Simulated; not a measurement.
# TiTe (P6_3/mmc): a series of runs

Aim: see how the results for TiTe move with the level of theory and the settings. Levels: PBEsol, PBEsol+U. Tasks: projected density of states.

All numbers are computed with an electronic-structure code; they aren't measurements. Logs are shortened: lines on timing, memory, paths and dates and some standing lists are left out, and cuts for length are marked.

### 1 The crystal as given

It takes space group P6_3/mmc (No. 194, hexagonal). Conventional cell: a = 3.842 Å, b = 3.842 Å, c = 6.403 Å, α = 90.00°, β = 90.00°, γ = 120.00°. Around Te (site symmetry -6m2) lie 6 Ti at 2.74 Å. Around Ti (site symmetry -3m) lie 6 Te at 2.74 Å.

### 2 Projected density of states, PBEsol

input.yaml

```yaml
crystal:
  lattice:
    - [3.842, 0.0, 0.0]
    - [-1.921, 3.3272696013, 0.0]
    - [0.0, 0.0, 6.403]
  atoms:
    - { symbol: Te, position: [0.6666666667, 0.3333333333, 0.75] }
    - { symbol: Te, position: [0.3333333333, 0.6666666667, 0.25] }
    - { symbol: Ti, position: [0.0, 0.0, 0.5] }
    - { symbol: Ti, position: [0.0, 0.0, 0.0] }
hamiltonian:
  xc: pbesol
  pseudopotentials: { kind: paw }
kpoints:
  mp_grid: { grid: [8, 8, 4] }
scf:
  occupations: { method: fermi_dirac, width: 0.05 }
  n_extra_bands: 10
output:
  forces: true
  stress: true
  eigenvalues: true
  dos: { projected: true, de: 0.05, nscf_kmesh: { grid: [12, 12, 6] } }
```

Potentials or basis: built-in PAW.

Launch:

```sh
$ dft run input.yaml --threads 2 --pin off --max-ram 5632MiB --backend cpu --events-out ev --progress --plain --runs-dir out
```

The program printed:

```text
Warning: RAYON_NUM_THREADS=2 ignored (pool sized by the plan → 2); use --threads N
scf.n_extra_bands = 10 over 28 filled bands (N_el = 56.0): the run solves 38 bands
Engine: dft, x86_64-unknown-linux-gnu
Pseudopotentials: kind: paw
Pseudopotential: Te, paw, valence charge 16, recommended cutoff 420 eV (normal), Te.paw
Pseudopotential: Ti, paw, valence charge 12, recommended cutoff 420 eV (normal), Ti.paw
Functional definition: PBEsol
  exchange = pbesol_x
  correlation = pbesol_c
Crystal: 4 atoms, lattice volume = 81.852 Å³
Basis set: ecut = 420 eV, 1617 PW (Γ), exchange–correlation on 54×54×90 points (8 copies of the dense FFT grid, shifted against one another)
Bands: 38, of which v1, the nominal top of the filled ones, is band 28 counted from 1 (27 counted from 0)
Symmetry: 24 space group operations
Space group: P63/mmc (ITA 194), of the structure as read, at distance tolerance 4.3e-5 Å
k-points: 30 of 256
Non-local potential: Te, projectors of the file, l = 0: 2, l = 1: 2, l = 2: 2, l = 3: 2
Non-local potential: Ti, projectors of the file, l = 0: 3, l = 1: 2, l = 2: 3, l = 3: 1
PAW form: soft (Blöchl's): semilocal exchange-correlation on the pseudo side does not see the compensation charge
PAW frozen core: Te, regenerated for the run's functional, and the local potential with it (the file was generated under x = pbe(κ = 0.804, μ = 0.2195149727645171), c = pbe(β = 0.06672455060314922))
PAW frozen core: Ti, regenerated for the run's functional, and the local potential with it (the file was generated under x = pbe(κ = 0.804, μ = 0.2195149727645171), c = pbe(β = 0.06672455060314922))
PAW one-centre angular grid: Te, 590 points (default); XC on 64 Gauss nodes
PAW one-centre angular grid: Ti, 590 points (default); XC on 64 Gauss nodes
Initial density: superposition of atomic densities (neutral atoms: chi_scale 0, normalization atom), corrected by the library's trained network
Initial wavefunctions: pseudopotential atomic-orbital guess
Functional: x = pbesol(κ = 0.804, μ = 0.12345679012345678), c = pbesol(β = 0.046)
SCF iter   1: F=—  HF=-18753.318671 eV  |F-HF|=—  |Δ(HF+E_count)|=         —  Δρ=4.54e-3  dr2=1.18e-2  ethr=1.77e-3  ⟨swp⟩=6.0  Hψ=4797  notcnv=0
preconditioner: auto → Kerker (q_TF=auto, 2.561 Å⁻¹)  [metal: Δε(μ)=0.001 eV  Ē_g=7.482 eV  σ=0.050 eV  W_gap=0.01  n_scr=22 (ndim 8)  ℏωp=18.4 eV  f_vac=0.000  D(μ)=4.25/eV (n_scr^D=36)]
SCF iter   2: F=—  HF=-18753.314276 eV  |F-HF|=—  |Δ(HF+E_count)|=   4.39e-3  Δρ=2.17e-3  dr2=2.69e-3  ethr=2.10e-5  ⟨swp⟩=2.2  Hψ=1759  notcnv=0  defer=34
SCF iter   3: F=—  HF=-18753.313765 eV  |F-HF|=—  |Δ(HF+E_count)|=   5.12e-4  Δρ=3.89e-4  dr2=1.31e-4  ethr=4.81e-6  ⟨swp⟩=3.1  Hψ=2230  notcnv=0  defer=34
SCF iter   4: F=—  HF=-18753.313759 eV  |F-HF|=—  |Δ(HF+E_count)|=   5.82e-6  Δρ=1.74e-4  dr2=3.57e-5  ethr=2.34e-7  ⟨swp⟩=2.0  Hψ=1742  notcnv=0  defer=34
SCF iter   5: F=—  HF=-18753.313745 eV  |F-HF|=—  |Δ(HF+E_count)|=   1.35e-5  Δρ=5.79e-5  dr2=4.42e-6  ethr=6.38e-8  ⟨swp⟩=2.0  Hψ=1818  notcnv=0  defer=34
SCF iter   6: F=—  HF=-18753.313744 eV  |F-HF|=—  |Δ(HF+E_count)|=   9.54e-7  Δρ=1.51e-5  dr2=1.88e-7  ethr=7.90e-9  ⟨swp⟩=2.0  Hψ=1857  notcnv=0  defer=34
SCF iter   7: F=-18753.313744 eV  HF=-18753.313744 eV  |F-HF|=1.05e-8  |Δ(HF+E_count)|=   5.29e-8  Δρ=3.80e-6  dr2=2.07e-8  ethr=1.79e-10  ⟨swp⟩=8.4  Hψ=4317  notcnv=0
SCF 1 converged in 7 iterations: F = -18753.313744 eV  dr2 = 2.07e-8
NSCF: frozen V_eff on 76 k-points
SCF converged after 7 iterations
Free energy (F): -18753.313744 eV
Harris-Foulkes:  -18753.313744 eV  (|F-HF|=1.05e-8)
Internal energy: -18753.278867 eV  (E = F + TS)
E sigma→0 (E₀):  -18753.296306 eV
Entropy (-TS):   -0.034877 eV (-8.719 meV/atom)
Fermi energy:    14.523338 eV
--- Per-component energies (eV) ---
  E_band       = -675.950624
  E_kinetic    = 916.374994
  E_local      = -3578.405693  (includes V_loc(G=0)·N_el)
  E_nonlocal   = -591.457257
  E_hartree    = 2071.495403
  E_xc         = -444.363114
  E_vxc        = -457.215032  (∫ρ·V_xc dr)
  E_paw        = -11219.022637  (= ΣΔE_a)
  E_vpaw       = -1108.242652  (= ΣTr[D̂ρ^β])
  E_aug_tail   = -0.000194  (compensation charges beyond the density's cutoff)
  E_ewald      = -5908.928768
  E_core_change = 1.028399  (= ΣΔE_core)
  E_smearing   = -0.034877  (= −TS)
  E_closure    = -0.000000  (closes the sum)
  Σ components = -18753.313744   (vs F -18753.313744, Δ=0.00e0)
--- Forces (eV/Å), atoms counted from 1 ---
  atom   1  Te     0.00000000    -0.00000000     0.00000000
  atom   2  Te     0.00000000     0.00000000    -0.00000000
  atom   3  Ti     0.00000000    -0.00000000     0.00000000
  atom   4  Ti     0.00000000     0.00000000    -0.00000000
  max |Σ_I F_I| component: 2.31e-18 eV/Å
--- Stress (GPa, compression-positive) ---
        1.506029      -0.000000       0.000000
        0.000000       1.506029       0.000000
        0.000000       0.000000       7.238092
  P = ⅓ Tr σ = 3.4167 GPa (34.167 kbar)
--- Band table (eV; the first three rows and the last of 30) ---
  k-point 0: bands = ["-42.5408", "-42.5264", "-23.1607", "-23.1607", "-23.1596", "-23.1596", "-23.1425", "-23.1425", "-23.1367", "-23.1365", "-23.1365", "-23.1353", "-18.9847", "-18.9847", "-18.9804", "-18.9658", "-18.9658", "-18.8082", "0.4402", "2.1930", "7.3674", "10.7841", "10.7841", "12.8374", "13.4421", "13.6485", "13.6485", "13.9481", "13.9481", "14.0946", "14.0946", "15.4729", "15.4729", "16.8470", "17.4384", "18.6385", "18.6385", "18.9089"]
  k-point 1: bands = ["-42.5387", "-42.5285", "-23.1609", "-23.1609", "-23.1603", "-23.1603", "-23.1410", "-23.1410", "-23.1370", "-23.1370", "-23.1365", "-23.1355", "-18.9819", "-18.9819", "-18.9686", "-18.9686", "-18.9555", "-18.8338", "0.6295", "1.8287", "8.0712", "10.9953", "10.9953", "11.6382", "12.5957", "12.5957", "13.9362", "14.0926", "14.0926", "14.7990", "14.7990", "15.7715", "15.7715", "15.9390", "18.1924", "18.2111", "18.2111", "19.7880"]
  k-point 2: bands = ["-42.5336", "-42.5336", "-23.1610", "-23.1610", "-23.1610", "-23.1610", "-23.1386", "-23.1386", "-23.1386", "-23.1386", "-23.1360", "-23.1360", "-18.9752", "-18.9752", "-18.9752", "-18.9752", "-18.8950", "-18.8950", "1.1526", "1.1526", "9.7203", "9.7203", "11.6150", "11.6150", "11.6150", "11.6150", "14.4724", "14.4724", "14.4724", "14.4724", "14.8024", "14.8024", "17.0857", "17.0857", "17.0857", "17.0857", "19.2252", "19.2252"]
  k-point 29: bands = ["-42.5310", "-42.5310", "-23.1654", "-23.1654", "-23.1614", "-23.1614", "-23.1351", "-23.1351", "-23.1315", "-23.1315", "-23.1302", "-23.1302", "-19.0160", "-19.0160", "-19.0002", "-19.0002", "-18.8752", "-18.8752", "2.4008", "2.4008", "8.4402", "8.4402", "9.5589", "9.5589", "10.7507", "10.7507", "14.1293", "14.1293", "15.0585", "15.0585", "15.5569", "15.5569", "15.9874", "15.9874", "18.0720", "18.0720", "18.8774", "18.8774"]
```

Wall time 6.5 s (2 threads of Intel Xeon Platinum 8259CL at 2.50GHz (Skylake/Cascade Lake), shared host); peak memory 0.45 GiB.

Results:

```yaml
Free_energy: -18753.3137 eV
Pressure: 3.4 GPa
Band_gap_on_the_k_mesh: none (metal or under the smearing width)
Density_of_states_at_the_Fermi_level: 4.63 states/eV per cell
```

Stress tensor (GPa, compression positive):
```
1.51 0.00 0.00
0.00 1.51 0.00
0.00 0.00 7.24
```

Levels at points of the mesh, in eV from the Fermi level:
| k point | band 24 | band 25 | band 26 | band 27 | band 28 | band 29 | band 30 | band 31 | band 32 | band 33 |
| --- | --- | --- | --- | --- | --- | --- | --- | --- | --- | --- |
| (0.00, 0.00, 0.00) | -1.69 | -1.08 | -0.87 | -0.87 | -0.58 | -0.58 | -0.43 | -0.43 | 0.95 | 0.95 |
| (0.00, 0.00, -0.50) | -2.91 | -2.91 | -2.91 | -0.05 | -0.05 | -0.05 | -0.05 | 0.28 | 0.28 | 2.56 |
| (0.00, -0.50, 0.00) | -4.53 | -3.83 | -3.04 | -1.93 | -0.09 | 0.55 | 0.69 | 0.81 | 1.14 | 1.39 |
| (0.00, -0.50, -0.50) | -3.82 | -3.48 | -3.48 | -0.94 | -0.94 | 0.84 | 0.84 | 1.07 | 1.07 | 1.80 |

States per cell in windows of 1 eV (zero at the Fermi level; states under -8 eV left out):
```
from (eV)  total  Ti 3d  Te 5p  Ti 4s  Te 5s  Ti 3s  Ti 3p
     -8.0   0.01   0.00   0.01   0.00   0.00   0.00   0.00
     -7.0   1.97   0.23   1.37   0.27   0.05   0.04   0.01
     -6.0   1.81   0.26   1.29   0.14   0.06   0.02   0.01
     -5.0   2.99   0.58   2.20   0.09   0.03   0.01   0.02
     -4.0   4.44   1.36   2.95   0.02   0.02   0.00   0.02
     -3.0   0.71   0.26   0.43   0.00   0.00   0.00   0.00
     -2.0   1.06   0.87   0.10   0.01   0.00   0.00   0.00
     -1.0   3.24   2.86   0.11   0.05   0.01   0.00   0.00
      0.0   6.32   5.62   0.34   0.11   0.05   0.00   0.00
      1.0   4.55   3.65   0.50   0.12   0.14   0.00   0.00
      2.0   4.14   2.43   0.88   0.27   0.20   0.01   0.00
      3.0   1.35   0.54   0.34   0.19   0.02   0.01   0.00
      4.0   1.95   0.25   0.24   0.45   0.03   0.02   0.00
      5.0   1.36   0.11   0.13   0.23   0.05   0.01   0.00
      6.0   0.09   0.01   0.01   0.00   0.00   0.00   0.00
      7.0   0.01   0.00   0.00   0.00   0.00   0.00   0.00
```

Caveat: the PAW data sets come from PBE, with cores solved anew for the run's functional, which leaves a small shift of forces and pressure; the density of states is complete only up to the lowest level of the last band computed.

(Part 1 of 2 ends here.)
